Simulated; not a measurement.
# Relativistic treatment of ZnAg

```
Zn Ag
1.0
     3.15600    0.00000    0.00000
     0.00000    3.15600    0.00000
     0.00000    0.00000    3.15600
Zn Ag
1 1
Cartesian
  1.5780 1.5780 1.5780
  0.0000 0.0000 0.0000
```

Atoms are numbered in the order listed.

Conventional cell: a = 3.156 Å, b = 3.156 Å, c = 3.156 Å, α = 90.00°, β = 90.00°, γ = 90.00°. Zn (atom 1) is surrounded by 8 Ag at 2.73 Å. Ag (atom 2) has 8 Zn at 2.73 Å as nearest neighbours.

The cell is COD entry 9008800, as deposited and not checked against the literature; nothing was relaxed.

One fixed cell is solved with PBE by full-potential LAPW under different relativistic treatments. Pressure is positive in compression.

The runs use a Γ-centred 10×10×10 k mesh, Fermi–Dirac smearing of 0.03 eV, basis error target 1 meV/atom, no spin polarisation.

```json
{"setting": "scalar-relativistic", "P (GPa)": "2.55", "lowest level at Γ above −25 eV, from the valence-band top or, without a gap, the Fermi level (eV)": "-9.52"}
{"setting": "non-relativistic", "P (GPa)": "?", "lowest level at Γ above −25 eV, from the valence-band top or, without a gap, the Fermi level (eV)": "-9.24"}
{"setting": "with spin–orbit coupling", "P (GPa)": "?", "lowest level at Γ above −25 eV, from the valence-band top or, without a gap, the Fermi level (eV)": "-9.52"}
```

Q: What belongs in the row "with spin–orbit coupling", column "P (GPa)"?

A: 2.46.

Q: Give the missing entry: row "non-relativistic", column "P (GPa)".

A: 7.87.

Cost: 3 timed runs behind this (inputs of 2 atoms) needed 9.5 s to 2.5 min of wall time each, on one thread (processor not recorded). The program was a development build.
